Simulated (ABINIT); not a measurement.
# GeSe (P1) in ABINIT: single point with PBE

Aim: the single point of GeSe with PBE.

Everything below comes from runs of ABINIT 10.8.3 (patched build). Logs are shortened: lines on timing, memory, paths and dates and some standing lists are left out, and cuts for length are marked. The log counts tension as positive stress, the text compression.

### Step 1. The cell of the first run

The typed cell holds 8 atoms: a = 10.790 Å, b = 3.820 Å, c = 4.380 Å, α = 90.00°, β = 90.00°, γ = 90.00°.

### Step 2. Single point, PBE (atoms moved at random, drawn with an rms of 0.05 Å)

File run.abi:

```
# Pseudopotentials
pp_dirpath "./"
pseudos "Se.GGA_PBE-JTH.xml, Ge.GGA_PBE-JTH.xml"

# Structure
acell 20.3901448847 7.2187537961 8.2770004259
rprim
     1.0000000000     0.0000000000     0.0000000000
     0.0000000000     1.0000000000     0.0000000000
     0.0000000000     0.0000000000     1.0000000000
ntypat 2
znucl 34 32
natom 8
typat 1 1 1 1 2 2 2 2
xred
     0.1442870000     0.2573780000     0.5094460000
     0.6444000000     0.2496460000     0.9982460000
     0.3497010000     0.7407670000     0.0018940000
     0.8470840000     0.7461920000     0.4877110000
     0.8780050000     0.2500610000     0.1132480000
     0.3779380000     0.2509740000     0.3905470000
     0.6183890000     0.7604610000     0.6123370000
     0.1202450000     0.7512700000     0.8909190000
chkprim 0
chksymtnons 0
tolsym 1.0e-6

# Plane-wave basis
ecut 22.0
pawecutdg 44.0
pawxcdev 0

# k points
kptopt 1
ngkpt 3 7 6
nshiftk 1
shiftk 0.0 0.0 0.0

# Exchange and correlation
ixc 11

# Bands and occupations
nband 48
occopt 3
tsmear 0.00183747

# SCF cycle
nstep 100
tolvrs 1.0e-9

# Output
iomode 3
prtwf 0
prtden 0
prteig 0
prtebands 0
enunit 1
prtvol 2
```

Potentials or basis: JTH PAW PBE v2.0.

On the command line:

```console
$ abinit run.abi > log 2>&1
```

run.abo:

```text
.Version 10.8.3 of ABINIT
 Symmetries : space group P1 (#  1); Bravais aP (primitive triclinic)
================================================================================
 Values of the parameters that define the memory need of the present run
     intxc =       0    ionmov =       0      iscf =      17    lmnmax =      18
     lnmax =       6     mgfft =      90  mpssoang =       3    mqgrid =    6089
     natom =       8  nloc_mem =       2    nspden =       1   nspinor =       1
    nsppol =       1      nsym =       1    n1xccc =       1    ntypat =       2
    occopt =       3   xclevel =       2
       mpw =        6043          nfft =      103680          nkpt =          64
 PAW method is used; the additional fine FFT grid is defined by:
   mgfftf=       125    nfftf =    281250
================================================================================
================================================================================

--------------------------------------------------------------------------------
------------- Echo of variables that govern the present computation ------------
--------------------------------------------------------------------------------
 -outvars: echo values of preprocessed input variables --------
            acell      2.0390144885E+01  7.2187537961E+00  8.2770004259E+00 Bohr
              amu      7.89600000E+01  7.26100000E+01
          chkprim           0
      chksymtnons           0
             ecut      2.20000000E+01 Hartree
           enunit           1
              ixc          11
         kptrlatt        3    0    0      0    7    0      0    0    6
          kptrlen      4.96620026E+01
            natom           8
            nband          48
            ngfft          90      32      36
          ngfftdg         125      45      50
             nkpt          64
            nstep         100
             nsym           1
           ntypat           2
           occopt           3
        pawecutdg      4.40000000E+01 Hartree
         pawxcdev           0
           prtden           0
        prtebands           0
           prteig           0
           prtvol           2
            prtwf           0
          spgroup           1
           tolsym      1.00000000E-06
           tolvrs      1.00000000E-09
           tsmear      1.83747000E-03 Hartree
            typat      1  1  1  1  2  2  2  2
           useylm           1
           xangst      1.5568567289E+00  9.8318395934E-01  2.2313734785E+00
                       6.9530759953E+00  9.5364771936E-01  4.3723174771E+00
                       3.7732737874E+00  2.8297299381E+00  8.2957199944E-03
                       9.1400363538E+00  2.8504534381E+00  2.1361741786E+00
                       9.4736739436E+00  9.5523301936E-01  4.9602623967E-01
                       4.0779510172E+00  9.5872067935E-01  1.7105958588E+00
                       6.6724173055E+00  2.9049610180E+00  2.6820360582E+00
                       1.2974435491E+00  2.8698513981E+00  3.9022252174E+00
            xcart      2.9420328350E+00  1.8579484145E+00  4.2166847590E+00
                       1.3139409364E+01  1.8021330102E+00  8.2624825672E+00
                       7.1304540563E+00  5.3474145933E+00  1.5676638807E-02
                       1.7272165490E+01  5.3865763326E+00  4.0367841547E+00
                       1.7902649159E+01  1.8051287930E+00  9.3735374423E-01
                       7.7062105774E+00  1.8117195152E+00  3.2325576853E+00
                       1.2609041305E+01  5.4895807305E+00  5.0683136098E+00
                       2.4518129717E+00  5.4232331644E+00  7.3741369424E+00
             xred      1.4428700000E-01  2.5737800000E-01  5.0944600000E-01
                       6.4440000000E-01  2.4964600000E-01  9.9824600000E-01
                       3.4970100000E-01  7.4076700000E-01  1.8940000000E-03
                       8.4708400000E-01  7.4619200000E-01  4.8771100000E-01
                       8.7800500000E-01  2.5006100000E-01  1.1324800000E-01
                       3.7793800000E-01  2.5097400000E-01  3.9054700000E-01
                       6.1838900000E-01  7.6046100000E-01  6.1233700000E-01
                       1.2024500000E-01  7.5127000000E-01  8.9091900000E-01
            znucl       34.00000   32.00000

================================================================================

 chkinp: Checking input parameters for consistency.

================================================================================
== DATASET  1 ==================================================================

--- !DatasetInfo
iteration_state: {dtset: 1, }
dimensions: {natom: 8, nkpt: 64, mband: 48, nsppol: 1, nspinor: 1, nspden: 1, mpw: 6043, }
cutoff_energies: {ecut:  22.0, pawecutdg:  44.0, }
electrons: {nelect:   8.00000000E+01, charge:   0.00000000E+00, occopt:   3.00000000E+00, tsmear:   1.83747000E-03, }
meta: {optdriver: 0, ionmov: 0, optcell: 0, iscf: 17, paral_kgb: 0, }
...

[... 610 lines left out ...]

 cartesian forces (hartree/bohr) at end:
    1     -0.00191466753355    -0.00342127559766    -0.00612614429721
    2     -0.00186552343524     0.00229078525121     0.00150694862571
    3      0.00604899534809     0.00418218321406    -0.00097791869098
    4      0.00664132150238     0.00178130585477     0.00866424398737
    5      0.00276130247934    -0.00111754271118    -0.00711426480762
    6      0.00204040227451    -0.00232071915749     0.00183758456719
    7     -0.00686319681247    -0.00294444068855    -0.00291841705744
    8     -0.00684863382305     0.00154970383484     0.00512796767300
 frms,max,avg= 4.3473655E-03 8.6642440E-03  -3.506E-06  6.011E-07  1.109E-05 h/b

 cartesian forces (eV/Angstrom) at end:
    1     -0.09845616317186    -0.17592906475730    -0.31501900563445
    2     -0.09592907203048     0.11779691384134     0.07749041396714
    3      0.31105184716442     0.21505650757762    -0.05028660094813
    4      0.34151048265901     0.09159842992182     0.44553333925202
    5      0.14199188251129    -0.05746635674071    -0.36583020523021
    6      0.10492170350963    -0.11933617719100     0.09449239767138
    7     -0.35291976983366    -0.15140922786950    -0.15007103895374
    8     -0.35217091080835     0.07968897521772     0.26369069987600
 frms,max,avg= 2.2355052E-01 4.4553334E-01  -1.803E-04  3.091E-05  5.701E-04 e/A
 length scales= 20.390144884700  7.218753796100  8.277000425900 bohr
              = 10.789999992674  3.819999997424  4.379999997049 angstroms
 Fermi (or HOMO) energy (eV) =   4.36980   Average Vxc (eV)=  -9.86415
 Eigenvalues (   eV  ) for nkpt=  64  k points:
 kpt#   1, nband= 48, wtk=  0.00794, kpt=  0.0000  0.0000  0.0000 (reduced coord)
 -20.57280  -20.57001  -20.54318  -20.54133  -20.53842  -20.53292  -20.52181  -20.51617
 -20.51384  -20.51234  -20.50883  -20.50769  -20.49933  -20.48639  -20.48430  -20.47785
 -20.47163  -20.46391  -20.45969  -20.45367  -10.67524  -10.28861   -9.22381   -8.59988
  -4.16923   -3.51205   -1.93646   -1.39536   -1.30831    0.10838    0.34525    0.43632
   0.53493    0.98792    1.86042    2.14656    2.57028    2.99456    3.21175    3.94045
   4.69019    6.48922    6.59311    6.71103    6.97783    7.33504    7.60704    8.34641
 kpt#   2, nband= 48, wtk=  0.01587, kpt=  0.3333  0.0000  0.0000 (reduced coord)
 -20.57277  -20.57003  -20.54301  -20.54143  -20.53845  -20.53286  -20.52182  -20.51610
 -20.51382  -20.51239  -20.50886  -20.50763  -20.49929  -20.48639  -20.48425  -20.47779
 -20.47152  -20.46383  -20.45967  -20.45366  -10.60165  -10.41537   -9.03969   -8.73460
  -4.05849   -3.75289   -1.67201   -1.43574   -1.11285   -0.43480    0.59347    0.61698
   0.77212    0.82935    1.94647    2.07872    2.18470    2.42673    3.43158    3.80865
   5.80339    6.25280    6.37007    6.72290    7.28476    7.55749    7.73074    8.03429
 kpt#   3, nband= 48, wtk=  0.01587, kpt=  0.0000  0.1429  0.0000 (reduced coord)
 -20.57205  -20.57012  -20.54286  -20.54079  -20.53844  -20.53352  -20.52126  -20.51613
 -20.51357  -20.51120  -20.51017  -20.50664  -20.49991  -20.48598  -20.48412  -20.47766
[... 416 lines left out ...]
   6.55713    6.67796    7.54301    7.61395    8.68453    8.82620    9.04622    9.22252
 kpt#  63, nband= 48, wtk=  0.01587, kpt=  0.3333  0.4286  0.5000 (reduced coord)
 -20.57664  -20.56498  -20.54561  -20.54071  -20.53647  -20.53320  -20.52198  -20.51842
 -20.51552  -20.50985  -20.50684  -20.50298  -20.50116  -20.48477  -20.48169  -20.47539
 -20.47487  -20.46735  -20.45735  -20.45097   -8.98218   -8.93795   -8.85560   -8.81467
  -4.24366   -4.15489   -3.94404   -3.84275   -1.17474   -1.13649   -0.77522   -0.73860
  -0.12057   -0.05455    0.39442    0.47391    2.15492    2.19049    2.67344    2.69037
   6.35354    6.46688    7.00033    7.07164    8.73515    8.79148    8.94817    9.04811
 kpt#  64, nband= 48, wtk=  0.01587, kpt= -0.3333  0.4286  0.5000 (reduced coord)
 -20.57663  -20.56497  -20.54560  -20.54071  -20.53648  -20.53320  -20.52199  -20.51841
 -20.51551  -20.50986  -20.50682  -20.50299  -20.50116  -20.48477  -20.48169  -20.47544
 -20.47482  -20.46736  -20.45735  -20.45097   -8.97979   -8.94232   -8.85049   -8.81785
  -4.23668   -4.15757   -3.93766   -3.85468   -1.18967   -1.14344   -0.77501   -0.71684
  -0.09288   -0.04671    0.37862    0.45942    2.15363    2.19098    2.65806    2.68810
   6.43518    6.50179    6.96909    7.00154    8.72939    8.82720    8.94501    9.02027
 Total charge density [el/Bohr^3]
)     Maximum=    1.6499E+00  at reduced coord.    0.8800    0.2444    0.1200
)Next maximum=    1.6499E+00  at reduced coord.    0.1200    0.7556    0.9000
)     Minimum=   -1.4425E-02  at reduced coord.    0.6480    0.2444    0.0000
)Next minimum=   -1.4192E-02  at reduced coord.    0.8480    0.7556    0.4800
   Integrated=    8.0000E+01

--- !EnergyTerms
iteration_state     : {dtset: 1, }
comment             : Components of total free energy in Hartree
kinetic             :  3.94401956829508E+01
hartree             :  9.51495662714736E+01
xc                  : -3.44640915953758E+01
Ewald energy        : -2.30496138501795E+02
psp_core            :  1.35159106590856E+01
local_psp           : -3.08701348896790E+02
PAW spherical_terms :  4.86301966116687E+00
internal            : -4.20692886719284E+02
'-kT*entropy'       : -1.11899005317363E-06
total_energy        : -4.20692887838274E+02
total_energy_eV     : -1.14476366619044E+04
...

--- !EnergyTermsDC
iteration_state     : {dtset: 1, }
comment             : '"Double-counting" decomposition of free energy'
band_energy         : -3.27930971908423E+01
Ewald energy        : -2.30496138501795E+02
psp_core            :  1.35159106590856E+01
xc_dc               : -1.03692663718228E+02
PAW spherical_terms : -6.72268961995831E+01
internal            : -4.20692884951363E+02
'-kT*entropy'       : -1.11899005317363E-06
total_energy_dc     : -4.20692886070353E+02
total_energy_dc_eV  : -1.14476366137969E+04
...

--- !EnergyTermsWithPAWCore
iteration_state     : {dtset: 1, }
comment             : 'Components of total free energy, including PAW core contributions'
Total energy        : -1.81164205116882E+04
Total energy DC     : -1.81164205099202E+04
Total energy (eV)   : -4.92972915938159E+05
Total energy DC (eV): -4.92972915890051E+05
...

 Cartesian components of stress tensor (hartree/bohr^3)
  sigma(1 1)= -1.17865234E-04  sigma(3 2)= -7.10309499E-06
  sigma(2 2)= -1.19784969E-04  sigma(3 1)= -1.47532951E-06
  sigma(3 3)= -1.14942443E-04  sigma(2 1)= -4.79396615E-06

-Cartesian components of stress tensor (GPa)         [Pressure=  3.4579E+00 GPa]
- sigma(1 1)= -3.46771490E+00  sigma(3 2)= -2.08980270E-01
- sigma(2 2)= -3.52419546E+00  sigma(3 1)= -4.34056927E-02
- sigma(3 3)= -3.38172343E+00  sigma(2 1)= -1.41043354E-01

== END DATASET(S) ==============================================================
================================================================================

 -outvars: echo values of variables after computation  --------
            acell      2.0390144885E+01  7.2187537961E+00  8.2770004259E+00 Bohr
           etotal     -4.2069288607E+02
            fcart     -1.9146675336E-03 -3.4212755977E-03 -6.1261442972E-03
                      -1.8655234352E-03  2.2907852512E-03  1.5069486257E-03
                       6.0489953481E-03  4.1821832141E-03 -9.7791869098E-04
                       6.6413215024E-03  1.7813058548E-03  8.6642439874E-03
                       2.7613024793E-03 -1.1175427112E-03 -7.1142648076E-03
                       2.0404022745E-03 -2.3207191575E-03  1.8375845672E-03
                      -6.8631968125E-03 -2.9444406886E-03 -2.9184170574E-03
                      -6.8486338231E-03  1.5497038348E-03  5.1279676730E-03
           strten     -1.1786523364E-04 -1.1978496894E-04 -1.1494244314E-04
                      -7.1030949902E-06 -1.4753295073E-06 -4.7939661498E-06
           xangst      1.5568567289E+00  9.8318395934E-01  2.2313734785E+00
                       6.9530759953E+00  9.5364771936E-01  4.3723174771E+00
                       3.7732737874E+00  2.8297299381E+00  8.2957199944E-03
                       9.1400363538E+00  2.8504534381E+00  2.1361741786E+00
                       9.4736739436E+00  9.5523301936E-01  4.9602623967E-01
                       4.0779510172E+00  9.5872067935E-01  1.7105958588E+00
                       6.6724173055E+00  2.9049610180E+00  2.6820360582E+00
                       1.2974435491E+00  2.8698513981E+00  3.9022252174E+00
             xred      1.4428700000E-01  2.5737800000E-01  5.0944600000E-01
                       6.4440000000E-01  2.4964600000E-01  9.9824600000E-01
                       3.4970100000E-01  7.4076700000E-01  1.8940000000E-03
                       8.4708400000E-01  7.4619200000E-01  4.8771100000E-01
                       8.7800500000E-01  2.5006100000E-01  1.1324800000E-01
                       3.7793800000E-01  2.5097400000E-01  3.9054700000E-01
                       6.1838900000E-01  7.6046100000E-01  6.1233700000E-01
                       1.2024500000E-01  7.5127000000E-01  8.9091900000E-01
 Calculation completed.
```

It took 15 min on 1 thread of Intel Xeon 6975P-C (Granite Rapids), shared host; peak memory 0.58 GiB.

What came out:

```
Free energy                                           : -11447.6366 eV
Pressure                                              : 3.5 GPa
Largest force                                         : 0.569 eV/Å
Band gap on the k mesh                                : 0.67 eV, indirect (least direct gap 0.75 eV)
Valence electrons inside the program's atomic spheres : Se 3.95, 3.94, 3.96; Ge 12.15, 12.13
```

Forces in eV/Å, atoms in the order of the input:
```
Se  -0.098 -0.176 -0.315
Se  -0.096  0.118  0.077
Se   0.311  0.215 -0.050
Se   0.342  0.092  0.446
Ge   0.142 -0.057 -0.366
Ge   0.105 -0.119  0.094
Ge  -0.353 -0.151 -0.150
Ge  -0.352  0.080  0.264
```

Stress tensor (GPa, compression positive):
```
3.47 0.14 0.04
0.14 3.52 0.21
0.04 0.21 3.38
```

Levels at points of the mesh, in eV from the valence-band top:
| k point | band 36 | band 37 | band 38 | band 39 | band 40 | band 41 | band 42 | band 43 | band 44 | band 45 |
| --- | --- | --- | --- | --- | --- | --- | --- | --- | --- | --- |
| (0.00, 0.00, 0.00) | -1.87 | -1.45 | -1.02 | -0.81 | -0.08 | 0.67 | 2.47 | 2.58 | 2.69 | 2.96 |
| (0.00, 0.00, 0.50) | -1.38 | -1.09 | -0.98 | -0.42 | -0.33 | 1.27 | 1.28 | 2.09 | 2.12 | 2.15 |

Caveat: an odd mesh through Γ misses points on the zone boundary, where band edges often lie.
